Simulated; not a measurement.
NiO2:

```xyz
6
Lattice="4.8754 0.0000 0.0000 0.0000 2.8141 0.0000 -1.6073 0.0000 4.5253" Properties=species:S:1:pos:R:3 pbc="T T T"
Ni    0.0000    0.0000    0.0000
Ni    2.4377    1.4070    0.0000
O     3.2268    0.0000    1.0453
O     0.7891    1.4070    1.0453
O     0.0413    0.0000    3.4800
O     2.4790    1.4070    3.4800
```

The cell isn't the ideal one: another cell of the same crystal, with 6 atoms.

Base run:

- Program: an electronic-structure code
- Functional: r2SCAN
- Potentials or basis: built-in PAW
- Cutoff: 500 eV (not typed: the program's choice for these potentials)
- k mesh: 4 × 7 × 4
- Occupations: gaussian, width 0.05 eV
- Spin: collinear spin, antiferromagnetic start
- Starting moments: [1.0, -1.0, 0.0, 0.0, 0.0, 0.0] μB
- Hubbard terms: Ni d U = 5 eV

Its results: band gap on the k mesh 0.14 eV; pressure -10.1 GPa; net moment 0.00 μB per cell; site moments Ni +0.86, -0.86; O +0.14, -0.14 μB; largest force 1.599 eV/Å.

Task: The run is repeated on the same cell with these changes: hubbard terms from Ni d U = 5 eV to Ni d U = 7 eV. What comes out?

Result: Band gap on the k mesh none (metal or under the smearing width); pressure -1.3 GPa; net moment 0.00 μB per cell; site moments Ni +1.20, -1.20; O +0.21, -0.21 μB; largest force 0.969 eV/Å.

Caveats: the magnetic or orbital state may not be the lowest; the PAW data sets come from PBE, with cores solved anew for the run's functional, which leaves a small shift of forces and pressure; odd divisions of the mesh miss points on the zone boundary, where band edges often lie, so the gap on the mesh can be too wide (some runs); forces of over 1 eV/Å show positions far from the minimum, so gaps and moduli don't describe the material at rest (some runs).

A k mesh can miss the band edges.

Of two timed runs behind this (r2SCAN+U single point; inputs of 6 atoms), the shorter took 31 s of wall time and the longer 2 min, on 2 threads of Arm Neoverse V2. Launch command: `dft run input.yaml --threads 2 --pin off --max-ram 5632MiB --backend cpu --events-out ev --progress --plain --runs-dir out`. The hosts were shared, and the program was a development build.
